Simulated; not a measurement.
# One structure, 3 elements: Cu2O, Cu2Se, Cu2Te

Plane-wave DFT with scalar-relativistic PAW potentials, cutoff 420 eV, Γ-centred meshes chosen by cell and gap, Gaussian smearing with energies taken to zero width. Every cell was relaxed (cell and atoms) in a run of its own, within the symmetry of its start. Functional: PBE.

All members share space group Pn-3m and the same sites; only the element on one set of sites changes (O, Se, Te). Members needn't be the stable form of their composition. Energies over the elements, where given, are against the elements' standard states in the same functional (H₂, N₂, O₂ and halogens uncorrected, Hg as a solid). The first member:

Space group Pn-3m:1 (No. 224). a = 4.298 Å, b = 4.298 Å, c = 4.298 Å, α = 90.00°, β = 90.00°, γ = 90.00°
```tsv
atom	site	symmetry	x	y	z
Cu	4c	.-3m	0.2500	0.2500	0.7500
O	2a	-43m	0.5000	0.5000	0.5000
```

```csv
compound,V (Å³/atom),a (Å),gap on mesh (eV),energy over elements (eV/atom)
Cu2O,13.23,4.298,0.48,-0.392
Cu2Te,30.00,5.646,1.95,0.267
```

Question: Predict the member with Se.

Answer: V (Å³/atom) 23.92, a (Å) 5.235, gap on mesh (eV) 1.52, energy over elements (eV/atom) 0.078. Interpolating linearly in period between O and Te would give 24.41 Å³/atom (2.1 % too large) and a gap of 1.46 eV, with 0.047 eV/atom over the elements. Over the whole series the volume grows at each step down the group; the gap widens; binding against the elements weakens. Less electronegative, larger anions gain less from charge transfer and lattice energy, in line with the weaker binding.

Spin-orbit coupling is left out, which matters for the bands of heavy elements.

Run times: 7 timed runs behind this took 5.4 to 39 s of wall time each (median 28 s), on 1 to 4 threads of Arm Neoverse V2 or Intel Xeon at 2.7 GHz (where recorded). Some hosts were shared with other jobs. The program was a development build.
